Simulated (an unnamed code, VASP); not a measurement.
## W: VASP beside the unnamed code

Wanted: the spread between two codes on one cell, functional and k mesh. The structure shown is the start of the unnamed-code relaxation below; VASP solves that cell, so the two are compared at the walk's first step.

Method: plane waves, with VASP 6.6.1 beside it; PBE, in the unnamed code.

## Step 1: Starting point

The cell holds 10 atoms: 10 W. Its edges and angles: a = 3.165 Å, b = 3.165 Å, c = 30.241 Å, α = 90.0°, β = 90.0°, γ = 90.0°. It derives from W (Tungsten). As first built, before any earlier steps moved the atoms or strained the cell (in the runner's words): stoichiometric True; symmetric True. Vacuum lies along c.

## Step 2: unnamed code: relaxation, PBE

The unnamed code runs on its default PAW (the set named soft_2) files.

The two programs are compared at the cell with which this relaxation starts, whose forces are those of its first step.

The input, input.yaml:

```yaml
crystal:
  lattice:
    - [3.16469, 0.0, 0.0]
    - [0.0, 3.16469, 0.0]
    - [0.0, 0.0, 30.241105]
  atoms:
    - { symbol: W, position: [1.0, 1.0, 0.735459402] }
    - { symbol: W, position: [0.5, 0.5, 0.68313509] }
    - { symbol: W, position: [1.0, 1.0, 0.630810779] }
    - { symbol: W, position: [0.5, 0.5, 0.578486467] }
    - { symbol: W, position: [1.0, 1.0, 0.526162156] }
    - { symbol: W, position: [0.5, 0.5, 0.473837844] }
    - { symbol: W, position: [1.0, 1.0, 0.421513533] }
    - { symbol: W, position: [0.5, 0.5, 0.369189221] }
    - { symbol: W, position: [1.0, 1.0, 0.31686491] }
    - { symbol: W, position: [0.5, 0.5, 0.264540598] }
kpoints:
  mp_grid: { grid: [10, 10, 1] }
scf:
  occupations: { method: fermi_dirac, width: 0.05 }
  n_extra_bands: 10
hamiltonian:
  xc: pbe
  pseudopotentials: { kind: paw }
output:
  forces: true
  write_potential: true
  volumetric_format: []
relax:
  f_tol: 0.03
  max_steps: 45
  constraints: [{ sites: [3, 4, 5, 6] }]
```

On the command line:

```bash
$ dft run input.yaml --threads 4 --pin off --max-ram 14336MiB --backend cpu --events-out ev --progress --plain --runs-dir out
```

Numbers of over 12 decimals in the logs are rounded to 6 here.

The log of the run:

```text
scf.n_extra_bands = 10 over 70 filled bands (N_el = 140.0): the run solves 80 bands
Engine: dft, aarch64-unknown-linux-gnu
Pseudopotentials: kind: paw
Pseudopotential: W, paw, valence charge 14, recommended cutoff 420 eV (normal), W.paw
Functional definition: PBE
  parameter kappa = 0.804
  parameter beta = 0.066725
  exchange = pbe_x(kappa = kappa, mu = beta*pi^2/3)
  correlation = pbe_c(beta = beta)
Crystal: 10 atoms, lattice volume = 302.873 Å³
Basis set: ecut = 420 eV, 5941 PW (Γ), exchange–correlation on 48×48×432 points (8 copies of the dense FFT grid, shifted against one another)
Bands: 80, of which v1, the nominal top of the filled ones, is band 70 counted from 1 (69 counted from 0)
Symmetry: 16 space group operations
Space group: P4/nmm (ITA 129), of the structure as read, at distance tolerance 6.7e-5 Å
k-points: 21 of 100
Non-local potential: W, projectors of the file, l = 0: 3, l = 1: 2, l = 2: 2, l = 3: 1
PAW form: soft (Blöchl's): semilocal exchange-correlation on the pseudo side does not see the compensation charge
PAW one-centre angular grid: W, 590 points (default); XC on 64 Gauss nodes
Initial density: superposition of atomic densities (neutral atoms: chi_scale 0, normalization atom), corrected by the library's trained network
Initial wavefunctions: pseudopotential atomic-orbital guess
Functional: x = pbe(κ = 0.804, μ = 0.219515), c = pbe(β = 0.066725)
SCF iter   1: F=—  HF=-103842.990375 eV  |F-HF|=—  |Δ(HF+E_count)|=         —  Δρ=6.72e-3  dr2=1.95e0  ethr=1.77e-3  ⟨swp⟩=8.4  Hψ=7714  notcnv=0  defer=1
preconditioner: auto → LDOS  [metal: Δε(μ)=0.017 eV  Ē_g=4.333 eV  σ=0.050 eV  W_gap=0.08  n_scr=74 (ndim 8)  ℏωp=16.5 eV  f_vac=0.414  D(μ)=7.93/eV (n_scr^D=56)  β→1.0]
SCF iter   2: F=—  HF=-103842.955299 eV  |F-HF|=—  |Δ(HF+E_count)|=   3.51e-2  Δρ=4.10e-3  dr2=3.61e-1  ethr=1.39e-3  ⟨swp⟩=2.2  Hψ=2109  notcnv=0  defer=17
SCF iter   3: F=—  HF=-103842.940736 eV  |F-HF|=—  |Δ(HF+E_count)|=   1.46e-2  Δρ=1.85e-3  dr2=3.26e-2  ethr=2.58e-4  ⟨swp⟩=2.7  Hψ=2402  notcnv=0  defer=20
SCF iter   4: F=—  HF=-103842.938060 eV  |F-HF|=—  |Δ(HF+E_count)|=   2.68e-3  Δρ=5.31e-4  dr2=1.13e-3  ethr=2.33e-5  ⟨swp⟩=2.9  Hψ=2469  notcnv=0  defer=20
SCF iter   5: F=—  HF=-103842.938908 eV  |F-HF|=—  |Δ(HF+E_count)|=   8.49e-4  Δρ=1.91e-4  dr2=1.30e-4  ethr=8.04e-7  ⟨swp⟩=3.0  Hψ=2651  notcnv=0  defer=20
SCF iter   6: F=—  HF=-103842.938993 eV  |F-HF|=—  |Δ(HF+E_count)|=   8.49e-5  Δρ=6.88e-5  dr2=2.60e-5  ethr=9.26e-8  ⟨swp⟩=2.2  Hψ=2296  notcnv=0  defer=20
SCF iter   7: F=-103842.939009 eV  HF=-103842.939011 eV  |F-HF|=2.02e-6  |Δ(HF+E_count)|=   1.79e-5  Δρ=2.10e-5  dr2=4.52e-6  ethr=1.61e-8  ⟨swp⟩=15.2  Hψ=17760  notcnv=0
SCF 1 converged in 7 iterations: F = -103842.939009 eV  dr2 = 4.52e-6
  Residual-converged pass: ⟨swp⟩=1.0  Hψ=1765  notcnv=0  max |occ|·‖R‖ = 7.0e-9 eV (tolerance 1.0e-8 eV)  dr2=4.52e-6  dr2_onsite=2.76e-8  max |Δocc| = 2.0e-10
  greatest PAW one-centre occupation: 1.000 electrons in one spin orbital (limit 2), on the W atom at site 9 (counted from 0), in its partial waves of l = 0
relax step   1: F+E_penalty+E_count = -103842.93900918 eV  Δ(F+E_penalty+E_count) = +0.000e0 eV  max|allowed force component| = 1.650e0 eV/Å  Δτ_max = 0.0000 Å  (7 SCF iters, dr2 threshold 2.25e-5 eV, accepted)
Initial density: handed on by an earlier stage of this run
Initial wavefunctions: those handed on with the density
SCF iter   1: F=—  HF=-103842.842801 eV  |F-HF|=—  |Δ(HF+E_count)|=         —  Δρ=1.69e-2  dr2=4.46e0  ethr=3.10e-3  ⟨swp⟩=6.7  Hψ=5075  notcnv=0
preconditioner: auto → LDOS  [metal: Δε(μ)=0.026 eV  Ē_g=4.519 eV  σ=0.050 eV  W_gap=0.13  n_scr=74 (ndim 8)  ℏωp=16.5 eV  f_vac=0.428  D(μ)=5.97/eV (n_scr^D=18)  β→1.0]
SCF iter   2: F=—  HF=-103842.666625 eV  |F-HF|=—  |Δ(HF+E_count)|=   1.76e-1  Δρ=7.10e-3  dr2=6.01e-1  ethr=3.10e-3  ⟨swp⟩=2.9  Hψ=2505  notcnv=0  defer=33
SCF iter   3: F=—  HF=-103842.613488 eV  |F-HF|=—  |Δ(HF+E_count)|=   5.31e-2  Δρ=2.86e-3  dr2=1.21e-1  ethr=4.29e-4  ⟨swp⟩=3.9  Hψ=2867  notcnv=0  defer=36
SCF iter   4: F=—  HF=-103842.599053 eV  |F-HF|=—  |Δ(HF+E_count)|=   1.44e-2  Δρ=7.45e-4  dr2=4.65e-3  ethr=8.67e-5  ⟨swp⟩=2.4  Hψ=2523  notcnv=0  defer=33
SCF iter   5: F=—  HF=-103842.598534 eV  |F-HF|=—  |Δ(HF+E_count)|=   5.19e-4  Δρ=3.03e-4  dr2=1.01e-3  ethr=3.32e-6  ⟨swp⟩=3.0  Hψ=2736  notcnv=0  defer=31
SCF iter   6: F=-103842.598497 eV  HF=-103842.598527 eV  |F-HF|=3.04e-5  |Δ(HF+E_count)|=   6.34e-6  Δρ=8.68e-5  dr2=5.89e-5  ethr=7.14e-8  ⟨swp⟩=14.7  Hψ=19834  notcnv=0
SCF 2 converged in 6 iterations: F = -103842.598497 eV  dr2 = 5.89e-5
  greatest PAW one-centre occupation: 1.000 electrons in one spin orbital (limit 2), on the W atom at site 7 (counted from 0), in its partial waves of l = 0
[...]
SCF iter   3: F=—  HF=-103843.205754 eV  |F-HF|=—  |Δ(HF+E_count)|=   1.37e-4  Δρ=4.80e-4  dr2=2.55e-3  ethr=2.27e-6  ⟨swp⟩=3.1  Hψ=2869  notcnv=0  defer=22
SCF iter   4: F=—  HF=-103843.205530 eV  |F-HF|=—  |Δ(HF+E_count)|=   2.24e-4  Δρ=1.54e-4  dr2=3.15e-4  ethr=1.82e-6  ⟨swp⟩=1.9  Hψ=2025  notcnv=0  defer=22
SCF iter   5: F=—  HF=-103843.205512 eV  |F-HF|=—  |Δ(HF+E_count)|=   1.79e-5  Δρ=4.24e-5  dr2=2.02e-5  ethr=2.25e-7  ⟨swp⟩=2.0  Hψ=2319  notcnv=0  defer=22
SCF iter   6: F=—  HF=-103843.205890 eV  |F-HF|=—  |Δ(HF+E_count)|=   3.79e-4  Δρ=1.34e-5  dr2=2.32e-6  ethr=1.44e-8  ⟨swp⟩=2.1  Hψ=2383  notcnv=0  defer=22
SCF iter   7: F=—  HF=-103843.205890 eV  |F-HF|=—  |Δ(HF+E_count)|=  9.90e-10  Δρ=7.56e-6  dr2=5.33e-7  ethr=1.65e-9  ⟨swp⟩=2.7  Hψ=2711  notcnv=0  defer=22
SCF iter   8: F=-103843.205891 eV  HF=-103843.205890 eV  |F-HF|=6.52e-8  |Δ(HF+E_count)|=   6.93e-9  Δρ=2.08e-6  dr2=1.41e-8  ethr=7.14e-11  ⟨swp⟩=11.0  Hψ=14509  notcnv=0
SCF 4 converged in 8 iterations: F = -103843.205891 eV  dr2 = 1.41e-8
relax step   4: F+E_penalty+E_count = -103843.20589055 eV  Δ(F+E_penalty+E_count) = -2.061e-4 eV  max|allowed force component| = 2.527e-2 eV/Å  Δτ_max = 0.0124 Å  (8 SCF iters, accepted)
NSCF: frozen V_eff on 21 k-points
the band table was solved once a step of the walk had ended and its energy, with any forces and stress, was formed, with the checks that follow a solve (7938 applications of the Hamiltonian). They found nothing against the state; the energy, forces and stress were not computed again (output.eigenvalues in the input reference)
WARN: The output density's exchange-correlation potential varies sharply where the density is thin. Do not read a vacuum level from v_tot or v_xc, or from such a field of the output density. On a cell that repeats whose density bears no net charge and no dipole along the vacuum's axis use v_es (v_loc + v_h of the components); under efield.dipole_correction with no amplitude use v_es + v_field, which holds any externa [...]
SCF converged after 8 iterations
Free energy (F): -103843.205891 eV
Harris-Foulkes:  -103843.205890 eV  (|F-HF|=6.52e-8)
Internal energy: -103843.143550 eV  (E = F + TS)
E sigma→0 (E₀):  -103843.174720 eV
Entropy (-TS):   -0.062341 eV (-6.234 meV/atom)
Fermi energy:    9.870990 eV
--- Per-component energies (eV) ---
  E_band       = -2568.568837
  E_kinetic    = 4494.221049
  E_local      = -211309.593899  (includes V_loc(G=0)·N_el)
  E_nonlocal   = 10.471367
  E_hartree    = 103933.883084
  E_xc         = -2664.275994
  E_vxc        = -2381.177800  (∫ρ·V_xc dr)
  E_paw        = -85625.601518  (= ΣΔE_a)
  E_vpaw       = -1250.259176  (= ΣTr[D̂ρ^β])
  E_aug_tail   = -0.000578  (compensation charges beyond the density's cutoff)
  E_ewald      = 87317.752941
  E_smearing   = -0.062341  (= −TS)
  E_closure    = -0.000000  (closes the sum)
  Σ components = -103843.205891   (vs F -103843.205891, Δ=0.00e0)
--- Forces (eV/Å), atoms counted from 1 ---
  atom   1  W      0.00000000     0.00000000     0.02279202
  atom   2  W      0.00000000     0.00000000     0.02527144
  atom   3  W      0.00000000     0.00000000    -0.00414476
  atom   4  W      0.00000000     0.00000000     0.22789053
  atom   5  W      0.00000000     0.00000000    -0.01623014
  atom   6  W      0.00000000     0.00000000     0.01623014
  atom   7  W      0.00000000     0.00000000    -0.22789053
  atom   8  W      0.00000000     0.00000000     0.00414476
  atom   9  W      0.00000000     0.00000000    -0.02527144
  atom  10  W      0.00000000     0.00000000    -0.02279202
  max |Σ_I F_I| component: 6.94e-18 eV/Å
--- Band table (eV; the first three rows and the last of 21) ---
  k-point 0: bands = [... 66 lower, 9.2622, 9.4226, 9.5460, 9.5460, 9.6480, 9.6545, 10.0599, 10.0599, ... 6 higher]
  k-point 1: bands = [... 66 lower, 9.3842, 9.4109, 9.5430, 9.6495, 9.8598, 10.0105, 10.0596, 10.2356, ... 6 higher]
  k-point 2: bands = [... 66 lower, 9.1738, 9.1917, 9.3667, 10.1021, 10.1847, 10.2830, 10.4132, 10.5609, ... 6 higher]
  k-point 20: bands = [... 66 lower, 10.0649, 10.0649, 11.8042, 11.8042, 11.9629, 11.9629, 12.0257, 12.0257, ... 6 higher]
--- Relaxed structure (4 steps of the walk, 3 accepted, 0 SCFs on fresh bases) ---
  F+E_penalty+E_count = -103843.20589055 eV   max|allowed force component| = 2.527e-2 eV/Å
  atoms:
    - { symbol: W, position: [1.0, 1.0, 0.731912] }
    - { symbol: W, position: [0.5, 0.5, 0.684908] }
    - { symbol: W, position: [1.0, 1.0, 0.631036] }
    - { symbol: W, position: [0.5, 0.5, 0.578486467] }
    - { symbol: W, position: [1.0, 1.0, 0.526162156] }
    - { symbol: W, position: [0.5, 0.5, 0.473838] }
    - { symbol: W, position: [1.0, 1.0, 0.421514] }
    - { symbol: W, position: [0.5, 0.5, 0.368964] }
    - { symbol: W, position: [1.0, 1.0, 0.315092] }
    - { symbol: W, position: [0.5, 0.5, 0.268088] }
```

It took 34 s on 4 threads of Arm Neoverse V1, shared host; peak memory 1 GiB.

(Part 1 of 2 ends here.)

[Lines on the potential files, build, host, timing and source positions are cut from VASP's logs without a mark.]

[Logs are printed without paths, hosts, clocks, repeated set-up lines and the standing remarks that a program may print on its own settings, such as how far it seeks lower states.]

[Hosts, paths, dates, database ids (printed as entryN), source tags and the programs' standing remarks are cut or masked in the printed files.]

[VASP runs that did not converge can be left out without a line of their own.]
